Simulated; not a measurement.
CsH (Fm-3m), an elastic constant from a strain scan

These are results of DFT PBE, scalar-relativistic, plane waves, PAW, not measurements. The runs took a 420 eV cutoff, a Γ-centred 8×8×8 mesh and Gaussian smearing (0.05 eV). No spin polarisation. Energies are free energies at this smearing, counted from the undisturbed cell; pressure is positive in compression.

The starting cell (as given, not relaxed at this level; it stands at 0.3 GPa):

```
Cs H
1.0
     0.00000    3.18800    3.18800
     3.18800    0.00000    3.18800
     3.18800    3.18800    0.00000
Cs H
1 1
Cartesian
  0.0000 0.0000 0.0000
  3.1880 3.1880 3.1880
```

The cell is strained by ε times the Voigt pattern (0, 0, 0, 0, 0, 1) (xx, yy, zz, yz, xz, xy; engineering shear) with fractional coordinates fixed. The cell holds 2 atoms in V0 = 64.80 Å³. The stress column is τ = (1/V0) dE/dε, got from the stress tensor σ (compression positive) at each point as −det(1 + εP) σ : P(1 + εP)⁻¹, with P the pattern as a tensor.

```csv
ε,ΔE (meV/atom),τ (GPa)
-0.0875,4.560,-0.520
-0.0750,3.343,-0.444
-0.0625,2.316,-0.368
-0.0500,1.480,-0.293
-0.0375,0.832,-0.220
-0.0250,0.370,-0.146
-0.0125,0.093,-0.073
0.0000,0.000,0.000
0.0125,0.093,0.073
0.0250,0.370,0.146
0.0375,0.832,0.220
0.0500,1.480,0.293
0.0625,2.316,0.368
0.0750,3.343,0.444
0.0875,4.560,0.520
0.1000,?,?
```

Which combination of elastic constants does this scan measure, and how large is it?

For small ε, τ = τ0 + Kε with K = pᵀCp, which for this pattern is C44 in the cubic axes. The parabola through τ at ε = -0.0125, 0 and 0.0125 has slope K = 5.8 GPa at zero. The energies per cell, E = NΔE, of the wider pair ε = ±0.0250 give K = 2[E(ε₊)/ε₊ − E(ε₋)/ε₋]/[(ε₊ − ε₋)V0] = 5.9 GPa, in agreement. The start is under stress, which shifts K from the elastic constant by about the size of that stress.

Predict the withheld row at ε = 0.1000 from the harmonic law, and compare.

ΔE = V0(τ0 ε + Kε²/2)/N = 5.901 meV/atom and τ = 0.58 GPa. The calculation gives 5.975 meV/atom and 0.60 GPa, a miss of 1.2 % of the harmonic energy, so the harmonic law still holds here.

Cost: 9 of the runs behind this (PBE single point; inputs of 2 atoms) took 1.4 to 4.5 s of wall time each (median 4.3 s), on one thread (processor not recorded). Launch command: `dft run input.yaml --threads 1 --pin off --max-ram 1228MiB --backend cpu --events-out ev --progress --plain --runs-dir out`. The program was a development build.
